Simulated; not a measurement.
## HgTe: why energy differences converge before total energies

The calculation used DFT PBE, scalar-relativistic, plane waves, PAW.

```yaml
crystal:
  lattice:
    - [4.65544, 0.00000, 0.00000]
    - [-2.32772, 4.03173, 0.00000]
    - [0.00000, 0.00000, 10.42319]
  atoms:
    - { symbol: Hg, position: [0.31614, 0.31614, 0.00000] }
    - { symbol: Hg, position: [0.00000, 0.68386, 0.66667] }
    - { symbol: Hg, position: [0.68386, 0.00000, 0.33333] }
    - { symbol: Te, position: [0.48557, 0.48557, 0.50000] }
    - { symbol: Te, position: [0.00000, 0.51443, 0.16667] }
    - { symbol: Te, position: [0.51443, 0.00000, 0.83333] }
```

```
Γ-centred k-mesh : 6×6×4
occupation rule  : Gaussian smearing, 0.02 eV
spin treatment   : unpolarised
```

A second cell has all atoms moved and the lattice slightly strained:

```yaml
crystal:
  lattice:
    - [4.64244, 0.00600, -0.00079]
    - [-2.31603, 3.97189, -0.01288]
    - [-0.00177, -0.03433, 10.34840]
  atoms:
    - { symbol: Hg, position: [0.29206, 0.28048, 0.99477] }
    - { symbol: Hg, position: [0.99329, 0.68827, 0.65326] }
    - { symbol: Hg, position: [0.72694, 0.97788, 0.33837] }
    - { symbol: Te, position: [0.48695, 0.47550, 0.47800] }
    - { symbol: Te, position: [0.99824, 0.51832, 0.17566] }
    - { symbol: Te, position: [0.49915, 0.98264, 0.83729] }
```

It ran on a 6×6×4 mesh. Both were run at several values of the cutoff; energies per atom at zero smearing, errors against the largest value (600 eV), which isn't proved converged itself.

```
cutoff error, first cell (meV) error, second cell (meV)
200 eV                  8926.85                   8945.27
250 eV                  1146.01                   1140.65
300 eV                    94.08                     94.87
350 eV                     5.08                      5.26
420 eV                     1.60                      1.60
```

Task: At the largest value the second cell lies 82.29 meV/atom above the first. What is the error of that difference at each value, and where does each quantity come within 1 meV/atom?

Result: The error of the difference is the second cell's error less the first's:
| cutoff | difference (meV) | its error (meV) |
| --- | --- | --- |
| 200 eV | 100.71 | 18.43 |
| 250 eV | 76.92 | -5.36 |
| 300 eV | 83.08 | 0.79 |
| 350 eV | 82.46 | 0.18 |
| 420 eV | 82.29 | 0.00 |

No value below the largest brings the first cell's total energy within 1 meV/atom, while the difference is there from 300 eV on. Most of the error cancels, by a factor of about 214 in the median. A missing short wave mostly misdescribes the region near each nucleus, which both cells share; what doesn't cancel comes largely from the change of volume and bonding.

This form isn't the usual stable structure of the compound.

6 further runs of this set aren't shown.

Timing: 12 timed runs behind this (PBE single point; inputs of 6 atoms) took 9.2 s to 1.8 min of wall time each (median 33 s), on one thread of AMD EPYC 7R43 (Zen 3) or Intel Xeon at 2.7 GHz. Launch command: `dft run input.yaml --threads 1 --pin off --max-ram 2560MiB --backend cpu --events-out ev --progress --plain --runs-dir out`. The hosts were shared with other jobs. The program was a development build.
